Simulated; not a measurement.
# Ta2Si: a trial structure relaxed

Aim: relax Ta2Si from this start, structure listed in a database for this formula (I4/mcm, No. 140), and see where it ends.

Computed with an electronic-structure code (DFT PBE, scalar-relativistic, plane waves, PAW, unless a step's input says otherwise).

## Step 1: The system as given

Symmetry: I4/mcm, No. 140, tetragonal system. Conventional cell: a = 6.176 Å, b = 6.176 Å, c = 5.047 Å, α = 90.00°, β = 90.00°, γ = 90.00°. Ta (site symmetry m2m) has 4 Si at 2.63 Å and 3 Ta at 2.86 to 2.94 Å as nearest neighbours. Si (site symmetry 422) is surrounded by 2 Si at 2.52 Å and 8 Ta at 2.63 Å.

As a file:

```
CELL_PARAMETERS angstrom
-3.08776 3.08776 2.52364
3.08776 -3.08776 2.52364
3.08776 3.08776 -2.52364
ATOMIC_POSITIONS crystal
Ta 0.66359 0.83641 0.50000
Ta 0.83641 0.33641 0.17281
Ta 0.33641 0.16359 0.50000
Ta 0.16359 0.66359 0.82719
Si 0.25000 0.25000 0.00000
Si 0.75000 0.75000 0.00000
```

(A quick probe on a coarse mesh, which set the mesh and smearing, is not shown.)

## Step 3: The relaxation

File input.yaml:

```yaml
crystal:
  lattice:
    - [-3.0877629443, 3.0877629443, 2.5236412193]
    - [3.0877629443, -3.0877629443, 2.5236412193]
    - [3.0877629443, 3.0877629443, -2.5236412193]
  atoms:
    - { symbol: Ta, position: [0.66359321, 0.83640679, 0.5] }
    - { symbol: Ta, position: [0.83640679, 0.33640679, 0.17281358] }
    - { symbol: Ta, position: [0.33640679, 0.16359321, 0.5] }
    - { symbol: Ta, position: [0.16359321, 0.66359321, 0.82718642] }
    - { symbol: Si, position: [0.25, 0.25, 0.0] }
    - { symbol: Si, position: [0.75, 0.75, 0.0] }
basis:
  ecutwfc: 420
kpoints:
  mp_grid: { grid: [10, 10, 10] }
hamiltonian:
  xc: pbe
scf:
  occupations: { method: gaussian, width: 0.1 }
output:
  forces: true
  stress: true
  eigenvalues: true
relax:
  adjacent_minimum: "off"
  f_tol: 0.01
  max_steps: 80
  cell: { stress_tol: 0.05 }
```

Run with:

```sh
$ dft run input.yaml --threads 1 --pin off --max-ram 2560MiB --backend cpu --events-out ev --progress --plain --runs-dir out
```

Q: Predict the outcome of this session.

The runs gave:

Formation energies count from the elements, computed with the same settings in runs not shown here.

```
                          quantity                                                                      value
               cell (conventional)  a = 6.193 Å, b = 6.193 Å, c = 5.083 Å, α = 90.00°, β = 90.00°, γ = 90.00°
                       space group                                                           I4/mcm (No. 140)
                            volume                                                              16.24 Å³/atom
                   gap on the mesh                                                               none (metal)
formation energy from the elements                                                             -0.562 eV/atom
```

What this shows: The space group stayed I4/mcm, and from the first guess the volume went from 16.04 to 16.24 Å³/atom. With -0.56 eV/atom it lies under the elements, which doesn't yet make it stable against other compounds of them. Spin-orbit coupling is left out for Ta.

Wall times with 6 atoms in the input: PBE single point, 5.4 s; PBE cell relaxation, 2.1 min. They ran on one thread of Arm Neoverse V2. Each time covers all that its run computed. The hosts were shared, and the program was a development build.
